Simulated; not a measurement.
# ZnSe: opening a crack plane

ZnSe, F-43m, a = 5.732 Å. The program: PBE, PAW, 420 eV, Γ-centred 7×7×3 mesh on 8 atoms, Gaussian smearing 0.05 eV; no spin polarisation. One cut on (0-10) per cell of 8 atoms is opened rigidly by x, between planes of Zn and Se that stand 1.43 Å apart; y is the energy per area (16.427 Å², 1 eV/Å² = 16.02 J/m²).

| x (Å) | y (J/m²) |
| --- | --- |
| 0.00 | 0.000 |
| 0.25 | 0.123 |
| 0.50 | ? |
| 0.75 | 0.851 |
| 1.00 | 1.299 |
| 1.50 | 2.108 |
| 2.00 | 2.601 |
| 3.00 | 2.989 |
| 4.50 | 3.096 |
| 6.00 | 3.123 |

Q: Fit the universal binding curve y = W[1 − (1 + x/l) e^(−x/l)] to the other rows, give the peak stress, and predict the missing value.

A: Least squares gives W = 3.17 J/m² and l = 0.681 Å. The stress dy/dx peaks at x = l with W/(e l) = 17.1 GPa, for rigid faces. At x = 0.50: x/l = 0.734, y = 0.532 J/m². The run gave 0.435 J/m², so the fit is 0.097 J/m² too high, within twice the rms miss on the fitted rows (0.065 J/m²).

Cost: 12 runs of about 5.1 core-minutes in all, on Intel Xeon 6975P-C (Granite Rapids) (shared hosts).